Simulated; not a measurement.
This was printed by a script on the program through its Python package, for a convergence test of the k-point mesh of Li₃In, space group Fm-3m. What did the script look like? Use (first run): PBE, PAW, the default cutoff (420 eV here), 2×2×2 k-points, Fermi-Dirac smearing of 0.15 eV. The script varies mesh: (2, 2, 2), (3, 3, 3), (4, 4, 4), (5, 5, 5), (6, 6, 6), (7, 7, 7).

`li3in.cif`
```cif
data_Li3In
_cell_length_a 4.657669
_cell_length_b 4.657669
_cell_length_c 4.657669
_cell_angle_alpha 60.00000
_cell_angle_beta 60.00000
_cell_angle_gamma 60.00000
_symmetry_space_group_name_H-M 'P 1'
_symmetry_Int_Tables_number 1
loop_
_symmetry_equiv_pos_as_xyz
'x, y, z'
loop_
_atom_site_label
_atom_site_type_symbol
_atom_site_fract_x
_atom_site_fract_y
_atom_site_fract_z
Li1 Li    0.250000    0.250000    0.250000
Li2 Li    0.750000    0.750000    0.750000
Li3 Li    0.500000    0.500000    0.500000
In4 In    0.000000    0.000000    0.000000
```

```console
$ python kconv.py
(2, 2, 2): +89.31 meV/atom
(3, 3, 3): -36.97 meV/atom
(4, 4, 4): -5.49 meV/atom
(5, 5, 5): +2.62 meV/atom
(6, 6, 6): +2.15 meV/atom
```

The script that was run (others could print the same):

`kconv.py`:
```python
# -*- coding: utf-8 -*-
"""Convergence of Li3In with the k-point mesh."""

import csv
import warnings

import dft as az
from ase.io import read


def main():
    warnings.simplefilter("ignore", az.DeckWarning)

    atoms = read("li3in.cif")
    structure = az.Crystal.from_ase(atoms)

    calc = structure.calculation()
    calc = calc.functional(az.Functional.PBE)
    calc = calc.occupations("fermi_dirac", width=0.15).stress()

    rows = []
    for value in [(2, 2, 2), (3, 3, 3), (4, 4, 4), (5, 5, 5), (6, 6, 6), (7, 7, 7)]:
        r = calc.kpoints(*value).run(threads=1).report
        rows.append((value, r["free_energy_ev"] / len(r["lattice"]["sites"]), r["n_iterations"], sum(r["stress_gpa"][i][i] for i in range(3)) / 3, r["n_kpoints"]))

    with open("kconv.csv", "w", newline="") as handle:
        writer = csv.writer(handle)
        writer.writerow(["mesh", "F/atom (eV)", "iterations", "P (GPa)", "k-points"])
        writer.writerows([round(v, 5) if isinstance(v, float) else v for v in row] for row in rows)

    # the last row is the reference
    for row in rows[:-1]:
        shift = 1000 * (row[1] - rows[-1][1])
        print(f"{row[0]}: {shift:+.2f} meV/atom" + ("  (within 2 meV)" if abs(shift) < 2 else ""))


if __name__ == "__main__":
    main()
```

Caveats:
- A Fermi-Dirac width this large means warm electrons, whose thermal share enters the free energy.
- Pressure is positive in compression.
- This cell is a computed structure, which may not be the phase found in nature.
- Shifts are counted from the finest mesh, which is itself no proven limit.
- Cost: about 2.9 core-seconds.

(A comment or docstring line of the script was reworded after the run, the code is as it ran; lines on the test bed's own set-up are left out of the output.)
